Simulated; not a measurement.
Crystal: NiS (Millerite).

```
Ni S
1.0
     4.80950    2.77677    1.04997
    -4.80950    2.77677    1.04997
     0.00000   -5.55353    1.04997
Ni S
3 3
Direct
  0.26362 0.00019 0.00019
  0.00019 0.00019 0.26362
  0.00019 0.26362 0.00019
  0.39160 0.72880 0.72880
  0.72880 0.72880 0.39160
  0.72880 0.39160 0.72880
```

Alike in all runs: program unnamed; functional PBEsol; potentials or basis built-in PAW; cutoff 420 eV (not typed: the program's choice for these potentials); k mesh 8 × 8 × 8; occupations fermi-dirac, width 0.05 eV.

Only the start or the spin constraint differs. Which run ends lowest in energy?
A. collinear spin, ferromagnetic start of up to 0.27 μB; fixed moment 0.8
B. collinear spin, ferromagnetic start of up to 1.27 μB; fixed moment 3.8
C. collinear spin, ferromagnetic start of up to 0.5 μB; fixed moment 1.5
D. collinear spin, program default start; fixed moment 0
E. collinear spin, ferromagnetic start of up to 0.73 μB; fixed moment 2.2
F. collinear spin, ferromagnetic start of up to 1 μB; fixed moment 3

D.

| start | free energy over the lowest (meV/atom) | net moment (μB) | site or absolute moments (μB) | gap |
| --- | --- | --- | --- | --- |
| collinear spin, ferromagnetic start of up to 0.5 μB; fixed moment 1.5 | 34.2 | 1.50 | Ni +0.36; S +0.09 | - |
| collinear spin, ferromagnetic start of up to 1 μB; fixed moment 3 | 129.7 | 3.00 | Ni +0.72; S +0.18 | - |
| collinear spin, ferromagnetic start of up to 0.73 μB; fixed moment 2.2 | 72.6 | 2.20 | Ni +0.53; S +0.13 | - |
| collinear spin, ferromagnetic start of up to 2 μB; fixed moment 6 | 454.1 | 6.00 | Ni +1.29; S +0.46 | - |
| collinear spin, ferromagnetic start of up to 1.5 μB; fixed moment 4.5 | 263.1 | 4.50 | Ni +1.02; S +0.31 | - |
| collinear spin, ferromagnetic start of up to 1.27 μB; fixed moment 3.8 | 196.1 | 3.80 | Ni +0.88; S +0.25 | - |
| collinear spin, ferromagnetic start of up to 0.27 μB; fixed moment 0.8 | 9.5 | 0.80 | Ni +0.19; S +0.05 | - |
| collinear spin, program default start; fixed moment 0 | 0.0 | 0.00 | - | - |

All polarised runs hold their moment fixed, so the table maps the energy against it. A still lower state may exist.

Caveats: the total moment is fixed, so each spin has its own Fermi level.

Run times: 8 timed runs behind this (PBEsol single point; inputs of 6 atoms) took 25 to 46 s of wall time each (median 34 s), on 2 threads of Arm Neoverse V2. Launch command: `dft run input.yaml --threads 2 --pin off --max-ram 5632MiB --backend cpu --events-out ev --progress --plain --runs-dir out`. The hosts were shared with other jobs. The program was a development build.
